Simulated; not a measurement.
# Hf3N2: tests of the settings

This session on Hf3N2 sets out to see how the mixing preconditioner moves the results, then sweep the SCF method.

Program: an electronic-structure code. Level of theory: DFT PBEsol, scalar-relativistic, plane waves, PAW. These are calculated values, not measurements.

2 further runs of the same task are left out: 1 that didn't finish, 1 set aside as unsound or not needed.

### Step 1. Starting point

The structure is trigonal, space group R3m (No. 160). Conventional cell: a = 3.188 Å, b = 3.188 Å, c = 23.896 Å, α = 90.00°, β = 90.00°, γ = 120.00°. Hf (site symmetry 3m) is surrounded by 3 N at 2.26 Å. Hf (site symmetry 3m) is surrounded by 6 N at 2.28 to 2.32 Å. Hf (site symmetry 3m) is surrounded by 3 N at 2.24 Å. Around N (site symmetry 3m) lie 6 Hf at 2.26 to 2.28 Å. N (site symmetry 3m) is surrounded by 6 Hf at 2.24 to 2.32 Å.

Structure file:

```cif
data_structure
_symmetry_space_group_name_H-M 'R3m:H'
_symmetry_Int_Tables_number 160
_cell_length_a 3.1881
_cell_length_b 3.1881
_cell_length_c 23.8958
_cell_angle_alpha 90.000
_cell_angle_beta 90.000
_cell_angle_gamma 120.000
_cell_volume 210.33
loop_
_atom_site_label
_atom_site_type_symbol
_atom_site_symmetry_multiplicity
_atom_site_Wyckoff_symbol
_atom_site_fract_x
_atom_site_fract_y
_atom_site_fract_z
_atom_site_occupancy
Hf1 Hf 3 a 0.00000 0.00000 0.00093 1
Hf2 Hf 3 a 0.00000 0.00000 0.22309 1
Hf3 Hf 3 a 0.66667 0.33333 0.11044 1
N1 N 3 a 0.33333 0.66667 0.27915 1
N2 N 3 a 0.33333 0.66667 0.16417 1
```

Source of the structure: the Materials Project (structure only). It is taken as it stands there.

### Step 2. The base run, which the others are set against

Contents of input.yaml:

```yaml
crystal:
  lattice:
    - [1.594030058, 0.9203136831, 7.9652816906]
    - [-1.594030058, 0.9203136831, 7.9652816906]
    - [0.0, -1.8406273662, 7.9652816906]
  atoms:
    - { symbol: Hf, position: [0.999074, 0.999074, 0.999074] }
    - { symbol: Hf, position: [0.776915, 0.776915, 0.776915] }
    - { symbol: Hf, position: [0.222894, 0.222894, 0.222894] }
    - { symbol: "N", position: [0.387516, 0.387516, 0.387516] }
    - { symbol: "N", position: [0.502501, 0.502501, 0.502501] }
basis:
  ecutwfc: 420
kpoints:
  mp_grid: { grid: [12, 12, 12] }
hamiltonian:
  xc: pbesol
scf:
  occupations: { method: gaussian, width: 0.1 }
output:
  forces: true
  stress: true
  eigenvalues: true
  populations: true
```

Its results, from an earlier run: -9511.6784 eV/atom at zero smearing, pressure -6.14 GPa, largest force 0.286 eV/Å, no gap on the mesh, in 10 SCF cycles and 86 s.

### Step 3. Mixing preconditioner set to none

input.yaml: that of step 2 with these lines changed.

```diff
@@ -19,2 +19,6 @@
   occupations: { method: gaussian, width: 0.1 }
+  mixing: { preconditioner: none }
+  max_iter: 120
+  lower_state_search: "off"
+  initial_density: { chi_scale: 0, normalization: atom }
 output:
@@ -23,2 +27 @@
   eigenvalues: true
-  populations: true
```

Run with:

```sh
$ dft run input.yaml --threads 1 --pin off --max-ram 2560MiB --backend cpu --events-out ev --progress --plain --runs-dir out
```

Output (excerpt; [...] marks lines left out):

```text
Warning: RAYON_NUM_THREADS=1 ignored (pool sized by the plan → 1); use --threads N
[...]
Pseudopotentials: kind: paw
Pseudopotential: Hf, paw, valence charge 26, recommended cutoff 420 eV (normal), Hf.paw
Pseudopotential: N, paw, valence charge 5, recommended cutoff 420 eV (normal), N.paw
Functional definition: PBEsol
[...]
Crystal: 5 atoms, lattice volume = 70.111 Å³
Basis set: ecut = 420 eV, 1383 PW (Γ), FFT grids on a1−a3, a2−a3, a3, exchange–correlation on 48×48×120 points (8 copies of the dense FFT grid, shifted against one another)
Bands: 53, of which v1, the nominal top of the filled ones, is band 44 counted from 1 (43 counted from 0)
Symmetry: 6 space group operations
Space group: R3m (ITA 160), of the structure as read, at distance tolerance 4.1e-5 Å
k-points: 189 of 1728 (time reversal used)
[...]
SCF iter   1: F=—  HF=-47561.951811 eV  |F-HF|=—  |Δ(HF+E_count)|=         —  Δρ=1.19e-1  dr2=1.38e1  ethr=3.10e-3  ⟨swp⟩=4.0  Hψ=28470  notcnv=0  defer=31
[...]
SCF iter  15: F=-47558.398688 eV  HF=-47558.398688 eV  |F-HF|=2.16e-8  |Δ(HF+E_count)|=   3.83e-8  Δρ=3.14e-6  dr2=2.31e-8  ethr=1.14e-10  ⟨swp⟩=3.4  Hψ=36960  notcnv=0
[...]
SCF converged after 15 iterations
Free energy (F): -47558.398688 eV
[...]
E sigma→0 (E₀):  -47558.391754 eV
Entropy (-TS):   -0.013869 eV (-2.774 meV/atom)
Fermi energy:    21.308060 eV
[...]
--- Forces (eV/Å), atoms counted from 1 ---
  atom   1  Hf     0.00000000    -0.00000000     0.22292556
  atom   2  Hf     0.00000000     0.00000000     0.02490238
  atom   3  Hf     0.00000000    -0.00000000    -0.28616510
  atom   4  N      0.00000000     0.00000000    -0.00341673
  atom   5  N      0.00000000     0.00000000     0.04175393
[...]
--- Stress (GPa, compression-positive) ---
       -5.773338       0.000000      -0.000000
        0.000000      -5.773338      -0.000000
       -0.000000      -0.000000      -6.887478
  P = ⅓ Tr σ = -6.1447 GPa (-61.447 kbar)
--- Band table (eV; the first three rows and the last of 189) ---
[...]
```

Run time: 1.9 min. Hardware: 1 thread of Arm Neoverse V2, shared host; peak memory 0.66 GiB.

This run gives -9511.6784 eV/atom at zero smearing, pressure -6.14 GPa, largest force 0.286 eV/Å and no gap on the mesh.

### Step 4. Mixing preconditioner set to kerker

input.yaml: that of step 3 with these lines changed.

```diff
@@ -19,3 +19,3 @@
   occupations: { method: gaussian, width: 0.1 }
-  mixing: { preconditioner: none }
+  mixing: { preconditioner: kerker }
   max_iter: 120
```

Run with:

```sh
$ dft run input.yaml --threads 1 --pin off --max-ram 2560MiB --backend cpu --events-out ev --progress --plain --runs-dir out
```

Output (excerpt; [...] marks lines left out):

```text
Warning: RAYON_NUM_THREADS=1 ignored (pool sized by the plan → 1); use --threads N
[...]
[... 4 set-up lines as earlier in the session ...]
[...]
Crystal: 5 atoms, lattice volume = 70.111 Å³
Basis set: ecut = 420 eV, 1383 PW (Γ), FFT grids on a1−a3, a2−a3, a3, exchange–correlation on 48×48×120 points (8 copies of the dense FFT grid, shifted against one another)
Bands: 53, of which v1, the nominal top of the filled ones, is band 44 counted from 1 (43 counted from 0)
[... 2 set-up lines as earlier in the session ...]
k-points: 189 of 1728 (time reversal used)
[...]
SCF iter   1: F=—  HF=-47561.951811 eV  |F-HF|=—  |Δ(HF+E_count)|=         —  Δρ=1.19e-1  dr2=1.38e1  ethr=3.10e-3  ⟨swp⟩=4.0  Hψ=28470  notcnv=0  defer=31
[...]
SCF iter  12: F=-47558.398688 eV  HF=-47558.398688 eV  |F-HF|=9.84e-9  |Δ(HF+E_count)|=   5.69e-8  Δρ=3.73e-6  dr2=1.14e-8  ethr=1.14e-10  ⟨swp⟩=5.9  Hψ=41410  notcnv=0
[...]
SCF converged after 12 iterations
Free energy (F): -47558.398688 eV
[...]
E sigma→0 (E₀):  -47558.391753 eV
Entropy (-TS):   -0.013869 eV (-2.774 meV/atom)
Fermi energy:    21.308062 eV
[...]
--- Forces (eV/Å), atoms counted from 1 ---
  atom   1  Hf     0.00000000    -0.00000000     0.22293580
  atom   2  Hf     0.00000000     0.00000000     0.02492459
  atom   3  Hf     0.00000000    -0.00000000    -0.28622830
  atom   4  N      0.00000000     0.00000000    -0.00336165
  atom   5  N      0.00000000     0.00000000     0.04175188
[...]
--- Stress (GPa, compression-positive) ---
       -5.773469       0.000000      -0.000000
        0.000000      -5.773469      -0.000000
       -0.000000      -0.000000      -6.887460
  P = ⅓ Tr σ = -6.1448 GPa (-61.448 kbar)
--- Band table (eV; the first three rows and the last of 189) ---
[...]
```

Run time: 90 s. Hardware: 1 thread of Arm Neoverse V2, shared host; peak memory 0.66 GiB.

Read-out: -9511.6784 eV/atom at zero smearing, pressure -6.14 GPa, largest force 0.286 eV/Å and no gap on the mesh.

### Step 5. Mixing preconditioner set to ldos

input.yaml: that of step 4 with these lines changed.

```diff
@@ -19,3 +19,3 @@
   occupations: { method: gaussian, width: 0.1 }
-  mixing: { preconditioner: kerker }
+  mixing: { preconditioner: ldos }
   max_iter: 120
```

Run with:

```sh
$ dft run input.yaml --threads 1 --pin off --max-ram 2560MiB --backend cpu --events-out ev --progress --plain --runs-dir out
```

Output (excerpt; [...] marks lines left out):

```text
Warning: RAYON_NUM_THREADS=1 ignored (pool sized by the plan → 1); use --threads N
[...]
[... 4 set-up lines as earlier in the session ...]
[...]
Crystal: 5 atoms, lattice volume = 70.111 Å³
Basis set: ecut = 420 eV, 1383 PW (Γ), FFT grids on a1−a3, a2−a3, a3, exchange–correlation on 48×48×120 points (8 copies of the dense FFT grid, shifted against one another)
Bands: 53, of which v1, the nominal top of the filled ones, is band 44 counted from 1 (43 counted from 0)
[... 2 set-up lines as earlier in the session ...]
k-points: 189 of 1728 (time reversal used)
[...]
SCF iter   1: F=—  HF=-47561.951811 eV  |F-HF|=—  |Δ(HF+E_count)|=         —  Δρ=1.19e-1  dr2=1.38e1  ethr=3.10e-3  ⟨swp⟩=4.0  Hψ=28470  notcnv=0  defer=31
[...]
SCF iter  10: F=-47558.398688 eV  HF=-47558.398688 eV  |F-HF|=5.54e-8  |Δ(HF+E_count)|=   5.59e-8  Δρ=7.46e-6  dr2=6.51e-8  ethr=1.14e-10  ⟨swp⟩=13.3  Hψ=55168  notcnv=0
[...]
SCF converged after 10 iterations
Free energy (F): -47558.398688 eV
[...]
E sigma→0 (E₀):  -47558.391753 eV
Entropy (-TS):   -0.013870 eV (-2.774 meV/atom)
Fermi energy:    21.308080 eV
[...]
--- Forces (eV/Å), atoms counted from 1 ---
  atom   1  Hf     0.00000000    -0.00000000     0.22293495
  atom   2  Hf    -0.00000000     0.00000000     0.02501964
  atom   3  Hf     0.00000000     0.00000000    -0.28638193
  atom   4  N      0.00000000     0.00000000    -0.00328851
  atom   5  N      0.00000000     0.00000000     0.04169400
[...]
--- Stress (GPa, compression-positive) ---
       -5.773633       0.000000      -0.000000
        0.000000      -5.773633      -0.000000
       -0.000000      -0.000000      -6.887329
  P = ⅓ Tr σ = -6.1449 GPa (-61.449 kbar)
--- Band table (eV; the first three rows and the last of 189) ---
[...]
```

Wall time 76 s (1 thread of Arm Neoverse V2, shared host); peak memory 0.66 GiB.

This run gives -9511.6784 eV/atom at zero smearing, pressure -6.14 GPa, largest force 0.286 eV/Å and no gap on the mesh.

### Step 6. Mixing preconditioner: resta

input.yaml: that of step 5 with these lines changed.

```diff
@@ -19,3 +19,3 @@
   occupations: { method: gaussian, width: 0.1 }
-  mixing: { preconditioner: ldos }
+  mixing: { preconditioner: resta, eps_inf: 10 }
   max_iter: 120
```

Run with:

```sh
$ dft run input.yaml --threads 1 --pin off --max-ram 2560MiB --backend cpu --events-out ev --progress --plain --runs-dir out
```

Output (excerpt; [...] marks lines left out):

```text
Warning: RAYON_NUM_THREADS=1 ignored (pool sized by the plan → 1); use --threads N
[...]
[... 4 set-up lines as earlier in the session ...]
[...]
Crystal: 5 atoms, lattice volume = 70.111 Å³
Basis set: ecut = 420 eV, 1383 PW (Γ), FFT grids on a1−a3, a2−a3, a3, exchange–correlation on 48×48×120 points (8 copies of the dense FFT grid, shifted against one another)
Bands: 53, of which v1, the nominal top of the filled ones, is band 44 counted from 1 (43 counted from 0)
[... 2 set-up lines as earlier in the session ...]
k-points: 189 of 1728 (time reversal used)
[...]
SCF iter   1: F=—  HF=-47561.951811 eV  |F-HF|=—  |Δ(HF+E_count)|=         —  Δρ=1.19e-1  dr2=1.38e1  ethr=3.10e-3  ⟨swp⟩=4.0  Hψ=28470  notcnv=0  defer=31
[...]
SCF iter  11: F=-47558.398688 eV  HF=-47558.398688 eV  |F-HF|=4.86e-8  |Δ(HF+E_count)|=   9.07e-9  Δρ=7.39e-6  dr2=5.78e-8  ethr=1.00e-12  ⟨swp⟩=5.8  Hψ=82163  notcnv=0
[...]
SCF converged after 11 iterations
Free energy (F): -47558.398688 eV
[...]
E sigma→0 (E₀):  -47558.391753 eV
Entropy (-TS):   -0.013869 eV (-2.774 meV/atom)
Fermi energy:    21.308072 eV
[...]
--- Forces (eV/Å), atoms counted from 1 ---
  atom   1  Hf     0.00000000    -0.00000000     0.22283441
  atom   2  Hf     0.00000000     0.00000000     0.02505481
  atom   3  Hf     0.00000000    -0.00000000    -0.28626739
  atom   4  N      0.00000000     0.00000000    -0.00332828
  atom   5  N      0.00000000     0.00000000     0.04170648
[...]
--- Stress (GPa, compression-positive) ---
       -5.773290       0.000000      -0.000000
        0.000000      -5.773290      -0.000000
       -0.000000      -0.000000      -6.887346
  P = ⅓ Tr σ = -6.1446 GPa (-61.446 kbar)
--- Band table (eV; the first three rows and the last of 189) ---
[...]
```

Run time: 90 s. Hardware: 1 thread of Arm Neoverse V2, shared host; peak memory 0.66 GiB.

Result: -9511.6784 eV/atom at zero smearing, pressure -6.14 GPa, largest force 0.286 eV/Å and no gap on the mesh.

### Step 7. The sweep of the mixing preconditioner side by side

Each run starts from the atoms' densities, without the program's better default start.

| mixing preconditioner | converged | SCF cycles | energy above the lowest (meV/atom) | CPU time |
| --- | --- | --- | --- | --- |
| none | yes | 15 | 0.00 | 1.9 min |
| kerker | yes | 12 | 0.00 | 90 s |
| ldos | yes | 10 | 0.00 | 76 s |
| resta | yes | 11 | 0.00 | 90 s |

Times: CPU seconds on a shared machine, a rough guide.

Residual dr2 (eV) at cycles 1, 3, 5 and 9:

| mixing preconditioner | 1 | 3 | 5 | 9 |
| --- | --- | --- | --- | --- |
| none | 1.4e+01 | 8.9e+00 | 8.7e-01 | 1.5e-04 |
| kerker | 1.4e+01 | 3.1e-01 | 2.6e-03 | 1.7e-06 |
| ldos | 1.4e+01 | 1.5e-01 | 9.9e-04 | 2.4e-07 |
| resta | 1.4e+01 | 2.6e-01 | 1.7e-03 | 1.1e-06 |

### Step 8. SCF method set to broyden

input.yaml: that of step 6 with these lines changed.

```diff
@@ -19,3 +19,3 @@
   occupations: { method: gaussian, width: 0.1 }
-  mixing: { preconditioner: resta, eps_inf: 10 }
+  mixing: { algorithm: broyden }
   max_iter: 120
```

Run with:

```sh
$ dft run input.yaml --threads 1 --pin off --max-ram 2560MiB --backend cpu --events-out ev --progress --plain --runs-dir out
```

Output (excerpt; [...] marks lines left out):

```text
Warning: RAYON_NUM_THREADS=1 ignored (pool sized by the plan → 1); use --threads N
[...]
[... 4 set-up lines as earlier in the session ...]
[...]
Crystal: 5 atoms, lattice volume = 70.111 Å³
Basis set: ecut = 420 eV, 1383 PW (Γ), FFT grids on a1−a3, a2−a3, a3, exchange–correlation on 48×48×120 points (8 copies of the dense FFT grid, shifted against one another)
Bands: 53, of which v1, the nominal top of the filled ones, is band 44 counted from 1 (43 counted from 0)
[... 2 set-up lines as earlier in the session ...]
k-points: 189 of 1728 (time reversal used)
[...]
SCF converged after 12 iterations
Stability not checked: this state was not tested for a lower state beside it, because the mixer in use, unlike msr1, does not test its closes by its own steps (another_mixer; see scf.mixing.algorithm and scf.lower_state_search)
Free energy (F): -47558.398688 eV
[...]
E sigma→0 (E₀):  -47558.391753 eV
Entropy (-TS):   -0.013869 eV (-2.774 meV/atom)
Fermi energy:    21.308034 eV
[...]
--- Forces (eV/Å), atoms counted from 1 ---
  atom   1  Hf     0.00000000    -0.00000000     0.22294556
  atom   2  Hf     0.00000000     0.00000000     0.02491540
  atom   3  Hf     0.00000000    -0.00000000    -0.28622871
  atom   4  N      0.00000000     0.00000000    -0.00338543
  atom   5  N      0.00000000     0.00000000     0.04176206
[...]
--- Stress (GPa, compression-positive) ---
       -5.773775       0.000000      -0.000000
        0.000000      -5.773775      -0.000000
       -0.000000      -0.000000      -6.887801
  P = ⅓ Tr σ = -6.1451 GPa (-61.451 kbar)
--- Band table (eV; the first three rows and the last of 189) ---
[...]
```

Run time: 89 s. Hardware: 1 thread of Arm Neoverse V2, shared host; peak memory 0.66 GiB.

Read-out: -9511.6784 eV/atom at zero smearing, pressure -6.15 GPa, largest force 0.286 eV/Å and no gap on the mesh.

### Step 9. SCF method: msr1

input.yaml: that of step 8 with these lines changed.

```diff
@@ -19,3 +19,3 @@
   occupations: { method: gaussian, width: 0.1 }
-  mixing: { algorithm: broyden }
+  mixing: { algorithm: msr1 }
   max_iter: 120
```

Run with:

```sh
$ dft run input.yaml --threads 1 --pin off --max-ram 2560MiB --backend cpu --events-out ev --progress --plain --runs-dir out
```

Output (excerpt; [...] marks lines left out):

```text
Warning: RAYON_NUM_THREADS=1 ignored (pool sized by the plan → 1); use --threads N
[...]
[... 4 set-up lines as earlier in the session ...]
[...]
Crystal: 5 atoms, lattice volume = 70.111 Å³
Basis set: ecut = 420 eV, 1383 PW (Γ), FFT grids on a1−a3, a2−a3, a3, exchange–correlation on 48×48×120 points (8 copies of the dense FFT grid, shifted against one another)
Bands: 53, of which v1, the nominal top of the filled ones, is band 44 counted from 1 (43 counted from 0)
[... 2 set-up lines as earlier in the session ...]
k-points: 189 of 1728 (time reversal used)
[...]
SCF iter   1: F=—  HF=-47561.951811 eV  |F-HF|=—  |Δ(HF+E_count)|=         —  Δρ=1.19e-1  dr2=1.38e1  ethr=3.10e-3  ⟨swp⟩=4.0  Hψ=28470  notcnv=0  defer=31
[...]
SCF iter  12: F=-47558.398688 eV  HF=-47558.398688 eV  |F-HF|=9.84e-9  |Δ(HF+E_count)|=   5.69e-8  Δρ=3.73e-6  dr2=1.14e-8  ethr=1.14e-10  ⟨swp⟩=5.9  Hψ=41410  notcnv=0
[...]
SCF converged after 12 iterations
Free energy (F): -47558.398688 eV
[...]
E sigma→0 (E₀):  -47558.391753 eV
Entropy (-TS):   -0.013869 eV (-2.774 meV/atom)
Fermi energy:    21.308062 eV
[...]
--- Forces (eV/Å), atoms counted from 1 ---
  atom   1  Hf     0.00000000    -0.00000000     0.22293580
  atom   2  Hf     0.00000000     0.00000000     0.02492459
  atom   3  Hf     0.00000000    -0.00000000    -0.28622830
  atom   4  N      0.00000000     0.00000000    -0.00336165
  atom   5  N      0.00000000     0.00000000     0.04175188
[...]
--- Stress (GPa, compression-positive) ---
       -5.773469       0.000000      -0.000000
        0.000000      -5.773469      -0.000000
       -0.000000      -0.000000      -6.887460
  P = ⅓ Tr σ = -6.1448 GPa (-61.448 kbar)
--- Band table (eV; the first three rows and the last of 189) ---
[...]
```

Wall time 94 s (1 thread of Arm Neoverse V2, shared host); peak memory 0.66 GiB.

Result: -9511.6784 eV/atom at zero smearing, pressure -6.14 GPa, largest force 0.286 eV/Å and no gap on the mesh.

### Step 10. SCF method: davidson

input.yaml: that of step 9 with these lines changed.

```diff
@@ -19,6 +19,3 @@
   occupations: { method: gaussian, width: 0.1 }
-  mixing: { algorithm: msr1 }
-  max_iter: 120
-  lower_state_search: "off"
-  initial_density: { chi_scale: 0, normalization: atom }
+  eigensolver: { kind: davidson }
 output:
```

Run with:

```sh
$ dft run input.yaml --threads 1 --pin off --max-ram 2560MiB --backend cpu --events-out ev --progress --plain --runs-dir out
```

Output (excerpt; [...] marks lines left out):

```text
Warning: RAYON_NUM_THREADS=1 ignored (pool sized by the plan → 1); use --threads N
[...]
[... 4 set-up lines as earlier in the session ...]
[...]
Crystal: 5 atoms, lattice volume = 70.111 Å³
Basis set: ecut = 420 eV, 1383 PW (Γ), FFT grids on a1−a3, a2−a3, a3, exchange–correlation on 48×48×120 points (8 copies of the dense FFT grid, shifted against one another)
Bands: 53, of which v1, the nominal top of the filled ones, is band 44 counted from 1 (43 counted from 0)
[... 2 set-up lines as earlier in the session ...]
k-points: 189 of 1728 (time reversal used)
[...]
SCF iter   1: F=—  HF=-47558.420863 eV  |F-HF|=—  |Δ(HF+E_count)|=         —  Δρ=9.59e-3  dr2=1.89e-1  ethr=1.77e-3  ⟨swp⟩=5.0  Hψ=37687  notcnv=0
[...]
SCF iter   9: F=-47558.398688 eV  HF=-47558.398688 eV  |F-HF|=3.36e-8  |Δ(HF+E_count)|=   2.16e-7  Δρ=9.00e-6  dr2=6.40e-8  ethr=6.51e-10  ⟨swp⟩=3.0  Hψ=21478  notcnv=0
[...]
SCF converged after 9 iterations
Free energy (F): -47558.398688 eV
[...]
E sigma→0 (E₀):  -47558.391753 eV
Entropy (-TS):   -0.013870 eV (-2.774 meV/atom)
Fermi energy:    21.308056 eV
[...]
--- Forces (eV/Å), atoms counted from 1 ---
  atom   1  Hf     0.00000000    -0.00000000     0.22290498
  atom   2  Hf     0.00000000     0.00000000     0.02501317
  atom   3  Hf     0.00000000    -0.00000000    -0.28631887
  atom   4  N      0.00000000     0.00000000    -0.00335229
  atom   5  N      0.00000000     0.00000000     0.04173716
[...]
--- Stress (GPa, compression-positive) ---
       -5.773568       0.000000      -0.000000
        0.000000      -5.773568      -0.000000
       -0.000000      -0.000000      -6.887014
  P = ⅓ Tr σ = -6.1447 GPa (-61.447 kbar)
--- Band table (eV; the first three rows and the last of 189) ---
[...]
```

Wall time 2.3 min (1 thread of Arm Neoverse V2, shared host); peak memory 0.58 GiB.

Read-out: -9511.6784 eV/atom at zero smearing, pressure -6.14 GPa, largest force 0.286 eV/Å and no gap on the mesh.

### Step 11. What the SCF method changes

Broyden and MSR1 are mixers and start from plain atomic densities here; direct minimisation and the Davidson eigensolver start from the program's default start, so the two pairs are not like for like.

| SCF method | converged | SCF cycles | energy above the lowest (meV/atom) | CPU time |
| --- | --- | --- | --- | --- |
| broyden | yes | 12 | 0.00 | 89 s |
| msr1 | yes | 12 | 0.00 | 95 s |
| davidson | yes | 9 | 0.00 | 2.3 min |

The times were taken beside other jobs on the same host; read them as orders of magnitude.

Residual dr2 (eV) at cycles 1, 3, 5 and 9:

| SCF method | 1 | 3 | 5 | 9 |
| --- | --- | --- | --- | --- |
| broyden | 1.4e+01 | 3.3e-01 | 6.9e-03 | 3.8e-05 |
| msr1 | 1.4e+01 | 3.1e-01 | 2.6e-03 | 1.7e-06 |
| davidson | 1.9e-01 | 5.7e-03 | 1.0e-04 | 6.4e-08 |

These runs hit the time limit and are left out: direct-min.

### Step 12. Outcome

| quantity | value |
| --- | --- |
| fewest cycles, mixing preconditioner | 10 with ldos |
| fewest cycles, SCF method | 9 with davidson |

**Reading.** Cycles by mixing preconditioner: 10 for ldos, up to 15 for none. The converged energies agree, as they must where the state is the same. Cycles by SCF method: 9 for davidson, up to 12 for broyden and msr1. Cycles differ in cost: the least time, 89 s, goes to broyden, and the two pairs had different starts. All converged runs end on the same energy: here the setting changes the path, not the answer. The runs treat Hf without spin-orbit coupling.
